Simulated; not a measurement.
# TiAu (Pmma): a series of runs

The runs below take TiAu through single point, relaxation of cell and atoms, with PBE.

Everything below comes from runs of the program. Logs are shortened: lines on timing, memory, paths and dates and some standing lists are left out, and cuts for length are marked.

## 1. The crystal as given

The structure is orthorhombic, space group Pmma (No. 51). Conventional cell: a = 4.615 Å, b = 2.955 Å, c = 4.948 Å, α = 90.00°, β = 90.00°, γ = 90.00°. Au (site symmetry mm2) is surrounded by 8 Ti at 2.83 to 2.90 Å and 4 Au at 2.89 to 2.96 Å. Ti (site symmetry mm2) is surrounded by 8 Au at 2.83 to 2.90 Å and 4 Ti at 2.91 to 2.96 Å.

The cell is a database's computed one.

## 2. Single point, PBE

input.yaml

```yaml
crystal:
  lattice:
    - [4.61507137, 0.0, 0.0]
    - [0.0, 2.9551944, 0.0]
    - [0.0, 0.0, 4.947513]
  atoms:
    - { symbol: Au, position: [0.75, 0.5, 0.67588952] }
    - { symbol: Au, position: [0.25, 0.5, 0.32411048] }
    - { symbol: Ti, position: [0.75, 0.0, 0.17980949] }
    - { symbol: Ti, position: [0.25, 0.0, 0.82019051] }
hamiltonian:
  xc: pbe
  pseudopotentials: { kind: paw }
kpoints:
  mp_grid: { grid: [6, 9, 6] }
scf:
  occupations: { method: gaussian, width: 0.011 }
output:
  forces: true
  stress: true
  eigenvalues: true
  write_density: true
  write_potential: true
  elf: true
  volumetric_format: npy
```

Potentials or basis: built-in PAW.

On the command line:

```
$ dft run input.yaml --threads 2 --pin off --max-ram 5632MiB --backend cpu --events-out ev --progress --plain --runs-dir out
```

Log:

```text
Warning: RAYON_NUM_THREADS=2 ignored (pool sized by the plan → 2); use --threads N
Engine: dft, aarch64-unknown-linux-gnu
Pseudopotentials: kind: paw
Pseudopotential: Au, paw, valence charge 19, recommended cutoff 420 eV (normal), Au.paw
Pseudopotential: Ti, paw, valence charge 12, recommended cutoff 420 eV (normal), Ti.paw
Functional definition: PBE
  parameter kappa = 0.804
  parameter beta = 0.06672455060314922
  exchange = pbe_x(kappa = kappa, mu = beta*pi^2/3)
  correlation = pbe_c(beta = beta)
Crystal: 4 atoms, lattice volume = 67.476 Å³
Basis set: ecut = 420 eV, 1311 PW (Γ), exchange–correlation on 64×40×72 points (8 copies of the dense FFT grid, shifted against one another)
Bands: 38, of which v1, the nominal top of the filled ones, is band 31 counted from 1 (30 counted from 0)
Symmetry: 8 space group operations
Space group: Pmma (ITA 51), of the structure as read, at distance tolerance 4.1e-5 Å
k-points: 80 of 324
Non-local potential: Au, projectors of the file, l = 0: 3, l = 1: 2, l = 2: 2, l = 3: 1
Non-local potential: Ti, projectors of the file, l = 0: 3, l = 1: 2, l = 2: 3, l = 3: 1
PAW form: soft (Blöchl's): semilocal exchange-correlation on the pseudo side does not see the compensation charge
PAW one-centre angular grid: Au, 590 points (default); XC on 64 Gauss nodes
PAW one-centre angular grid: Ti, 590 points (default); XC on 64 Gauss nodes
Initial density: superposition of atomic densities (neutral atoms: chi_scale 0, normalization atom), corrected by the library's trained network
Initial wavefunctions: pseudopotential atomic-orbital guess
Functional: x = pbe(κ = 0.804, μ = 0.2195149727645171), c = pbe(β = 0.06672455060314922)
SCF iter   1: F=—  HF=-31299.494027 eV  |F-HF|=—  |Δ(HF+E_count)|=         —  Δρ=5.42e-3  dr2=1.53e-2  ethr=1.77e-3  ⟨swp⟩=3.8  Hψ=9134  notcnv=0
preconditioner: auto → Kerker (q_TF=auto, 2.690 Å⁻¹)  [metal: Δε(μ)=0.001 eV  Ē_g=5.572 eV  σ=0.011 eV  W_gap=0.03  n_scr=20 (ndim 8)  ℏωp=24.8 eV  f_vac=0.000  D(μ)=15.07/eV (n_scr^D=282)]
SCF iter   2: F=—  HF=-31299.494197 eV  |F-HF|=—  |Δ(HF+E_count)|=   1.70e-4  Δρ=2.92e-3  dr2=4.77e-3  ethr=2.47e-5  ⟨swp⟩=2.2  Hψ=4565  notcnv=0  defer=150
SCF iter   3: F=—  HF=-31299.493857 eV  |F-HF|=—  |Δ(HF+E_count)|=   3.41e-4  Δρ=6.05e-4  dr2=4.49e-4  ethr=7.69e-6  ⟨swp⟩=2.0  Hψ=4399  notcnv=0  defer=154
SCF iter   4: F=—  HF=-31299.493781 eV  |F-HF|=—  |Δ(HF+E_count)|=   7.54e-5  Δρ=1.43e-4  dr2=3.32e-5  ethr=7.25e-7  ⟨swp⟩=2.0  Hψ=3977  notcnv=0  defer=154
SCF iter   5: F=—  HF=-31299.493819 eV  |F-HF|=—  |Δ(HF+E_count)|=   3.75e-5  Δρ=4.35e-5  dr2=1.32e-6  ethr=5.35e-8  ⟨swp⟩=2.0  Hψ=3963  notcnv=0  defer=154
SCF iter   6: F=-31299.493819 eV  HF=-31299.493819 eV  |F-HF|=4.06e-8  |Δ(HF+E_count)|=   1.43e-7  Δρ=1.41e-5  dr2=9.20e-8  ethr=1.61e-10  ⟨swp⟩=9.3  Hψ=20247  notcnv=0
SCF 1 converged in 6 iterations: F = -31299.493819 eV  dr2 = 9.20e-8
SCF converged after 6 iterations
Free energy (F): -31299.493819 eV
Harris-Foulkes:  -31299.493819 eV  (|F-HF|=4.06e-8)
Internal energy: -31299.492940 eV  (E = F + TS)
E sigma→0 (E₀):  -31299.493379 eV
Entropy (-TS):   -0.000878 eV (-0.220 meV/atom)
Fermi energy:    17.684886 eV
--- Per-component energies (eV) ---
  E_band       = -774.217597
  E_kinetic    = 1751.698719
  E_local      = -5303.480412  (includes V_loc(G=0)·N_el)
  E_nonlocal   = 157.762153
  E_hartree    = 2238.297044
  E_xc         = -653.509203
  E_vxc        = -797.870591  (∫ρ·V_xc dr)
  E_paw        = -21504.368624  (= ΣΔE_a)
  E_vpaw       = -1058.932856  (= ΣTr[D̂ρ^β])
  E_aug_tail   = 0.003122  (compensation charges beyond the density's cutoff)
  E_ewald      = -7985.895738
  E_smearing   = -0.000878  (= −TS)
  E_closure    = 0.000000  (closes the sum)
  Σ components = -31299.493819   (vs F -31299.493819, Δ=0.00e0)
--- Forces (eV/Å), atoms counted from 1 ---
  atom   1  Au     0.00000000     0.00000000     0.17656524
  atom   2  Au     0.00000000     0.00000000    -0.17656524
  atom   3  Ti     0.00000000     0.00000000     0.28626363
  atom   4  Ti     0.00000000     0.00000000    -0.28626363
  max |Σ_I F_I| component: 0.00e0 eV/Å
--- Stress (GPa, compression-positive) ---
        1.657683       0.000000       0.000000
        0.000000      -1.580273       0.000000
        0.000000       0.000000       1.630112
  P = ⅓ Tr σ = 0.5692 GPa (5.692 kbar)
--- Band table (eV; the first three rows and the last of 80) ---
  k-point 0: bands = ["-88.5978", "-88.5939", "-40.0499", "-40.0237", "-39.9889", "-39.9813", "-39.9270", "-39.9179", "-39.4679", "-39.4263", "-15.8190", "-15.8102", "-15.6956", "-15.6105", "-15.5200", "-15.4885", "8.9157", "11.1581", "11.2656", "11.4170", "11.5386", "13.0819", "13.1977", "13.2600", "13.6886", "13.8090", "13.8873", "14.8575", "16.4355", "17.3344", "17.4433", "17.7087", "17.7235", "19.4055", "19.6306", "19.7054", "19.9880", "20.1363"]
  k-point 1: bands = ["-88.5978", "-88.5939", "-40.0498", "-40.0241", "-39.9919", "-39.9814", "-39.9270", "-39.9179", "-39.4646", "-39.4259", "-15.8181", "-15.8092", "-15.6997", "-15.6115", "-15.5201", "-15.4886", "9.1047", "11.1772", "11.3364", "11.4575", "11.6217", "13.1041", "13.1249", "13.3180", "13.6524", "13.7145", "13.8621", "14.4207", "16.4410", "17.2421", "17.3823", "17.6448", "17.6690", "19.5798", "19.6098", "19.7920", "19.8142", "19.8731"]
  k-point 2: bands = ["-88.5978", "-88.5939", "-40.0495", "-40.0245", "-39.9981", "-39.9817", "-39.9269", "-39.9180", "-39.4578", "-39.4256", "-15.8163", "-15.8069", "-15.7082", "-15.6135", "-15.5204", "-15.4890", "9.5994", "11.1125", "11.4545", "11.6449", "11.8311", "12.8109", "13.1536", "13.3019", "13.4473", "13.7394", "13.7596", "13.8066", "16.4214", "17.1329", "17.2776", "17.5101", "17.5820", "18.9876", "19.3222", "19.4984", "19.5723", "20.1917"]
  k-point 79: bands = ["-88.5932", "-88.5932", "-40.0338", "-40.0338", "-40.0056", "-40.0056", "-39.9733", "-39.9733", "-39.4153", "-39.4153", "-15.7982", "-15.7982", "-15.7943", "-15.7943", "-15.6074", "-15.6074", "11.1866", "11.1866", "11.5505", "11.5505", "12.4639", "12.4639", "12.5638", "12.5638", "14.2795", "14.2795", "15.9327", "15.9327", "17.3367", "17.3367", "18.1265", "18.1265", "18.4125", "18.4125", "19.6610", "19.6610", "19.8714", "19.8714"]
```

Wall time 4.6 s (2 threads of Arm Neoverse V2, shared host); peak memory 0.44 GiB.

Results:

```
Free energy            : -31299.4938 eV
Pressure               : 0.6 GPa
Largest force          : 0.286 eV/Å
Band gap on the k mesh : none (metal or under the smearing width)
```

Forces on the atoms (eV/Å):
```
Au   0.000  0.000  0.177
Au   0.000  0.000 -0.177
Ti   0.000  0.000  0.286
Ti   0.000  0.000 -0.286
```

Stress tensor (GPa, compression positive):
```
 1.66  0.00  0.00
 0.00 -1.58  0.00
 0.00  0.00  1.63
```

Spin-orbit coupling is left out, which matters for the levels of Au.

## 3. Relaxation of cell and atoms, PBE

input.yaml: that of step 2 with these lines changed.

```diff
@@ -16,3 +16,3 @@
 scf:
-  occupations: { method: gaussian, width: 0.011 }
+  occupations: { method: fermi_dirac, width: 0.05 }
 output:
@@ -20,6 +20,5 @@
   stress: true
-  eigenvalues: true
-  write_density: true
-  write_potential: true
-  elf: true
-  volumetric_format: npy
+relax:
+  f_tol: 0.01
+  max_steps: 40
+  cell: { stress_tol: 0.05 }
```

Potentials or basis: built-in PAW.

On the command line:

```
$ dft run input.yaml --threads 2 --pin off --max-ram 5632MiB --backend cpu --events-out ev --progress --plain --runs-dir out
```

Log:

```text
Warning: RAYON_NUM_THREADS=2 ignored (pool sized by the plan → 2); use --threads N
[... 9 set-up lines as earlier in the session ...]
Crystal: 4 atoms, lattice volume = 67.476 Å³
Basis set: ecut = 420 eV, 1311 PW (Γ), exchange–correlation on 64×40×72 points (8 copies of the dense FFT grid, shifted against one another)
Bands: 38, of which v1, the nominal top of the filled ones, is band 31 counted from 1 (30 counted from 0)
[... 2 set-up lines as earlier in the session ...]
k-points: 80 of 324
[... 3 set-up lines as earlier in the session ...]
[... 110 lines left out ...]
  E_xc         = -653.325034
  E_vxc        = -797.615412  (∫ρ·V_xc dr)
  E_paw        = -21504.296282  (= ΣΔE_a)
  E_vpaw       = -1058.825574  (= ΣTr[D̂ρ^β])
  E_aug_tail   = 0.003120  (compensation charges beyond the density's cutoff)
  E_ewald      = -7970.738990
  E_smearing   = -0.046731  (= −TS)
  E_closure    = -0.000000  (closes the sum)
  Σ components = -31299.554117   (vs F -31299.554117, Δ=0.00e0)
--- Forces (eV/Å), atoms counted from 1 ---
  atom   1  Au     0.00000000     0.00000000    -0.00010807
  atom   2  Au    -0.00000000     0.00000000     0.00010807
  atom   3  Ti    -0.00000000     0.00000000    -0.00071833
  atom   4  Ti     0.00000000     0.00000000     0.00071833
  max |Σ_I F_I| component: 0.00e0 eV/Å
--- Stress (GPa, compression-positive) ---
        0.010904      -0.000000       0.000000
       -0.000000      -0.000112      -0.000000
        0.000000      -0.000000      -0.009074
  P = ⅓ Tr σ = 0.0006 GPa (0.006 kbar)
--- Relaxed structure (6 steps of the walk, 6 accepted, 1 SCFs on fresh bases) ---
  F+E_penalty+E_count = -31299.55411731 eV   max|allowed force component| = 7.183e-4 eV/Å   (the final SCF, on the basis selected at the relaxed cell)
  cell:  # Å, volume = 67.8633 Å³
    - [4.686337543930766, 0.0, 0.0]
    - [0.0, 2.9158468807301965, 0.0]
    - [0.0, 0.0, 4.96634230078336]
  atoms:
    - { symbol: Au, position: [0.7500000000000002, 0.5, 0.6832151143074509] }
    - { symbol: Au, position: [0.25, 0.5, 0.31678488569254937] }
    - { symbol: Ti, position: [0.7500000000000002, 6.109781890704156e-36, 0.18968870953052203] }
    - { symbol: Ti, position: [0.25, -2.0365939635680524e-36, 0.8103112904694781] }
```

It took 24 s on 2 threads of Arm Neoverse V2, shared host; peak memory 0.46 GiB.

Results:

```yaml
Free_energy: -31299.5541 eV
Relaxed_volume: 16.97 Å³/atom
Relaxed_cell: a = 4.686 Å, b = 2.916 Å, c = 4.966 Å, α = 90.00°, β = 90.00°, γ = 90.00°
Space_group_after_relaxing_to_0.05_Å: Pmma (No. 51)
Energy_gained_by_relaxing: 7.5 meV/atom
Ionic_steps: 7
Pressure_after_relaxing: 0.0 GPa
```

Step by step:
```
step  energy change (eV)  largest force (eV/Å)  volume (Å³)
   1              0.0000                0.2740        67.48
   2             -0.0120                0.1795        68.29
   3             -0.0292                0.0485        67.95
   4             -0.0299                0.0167        67.92
   5             -0.0300                0.0036        67.80
   6             -0.0300                0.0007        67.86
   7             -0.0301                0.0007        67.86
```

Final structure:
```
Au Ti
1.0
     4.68634    0.00000    0.00000
     0.00000    2.91585    0.00000
     0.00000    0.00000    4.96634
Au Ti
2 2
Cartesian
  3.5148 1.4579 3.3931
  1.1716 1.4579 1.5733
  3.5148 0.0000 0.9421
  1.1716 0.0000 4.0243
```

Caveat: the plane-wave basis is chosen anew once the cell has moved, so the energies of steps on either side of that aren't comparable. The run has no spin-orbit coupling, so splittings on Au are missing.
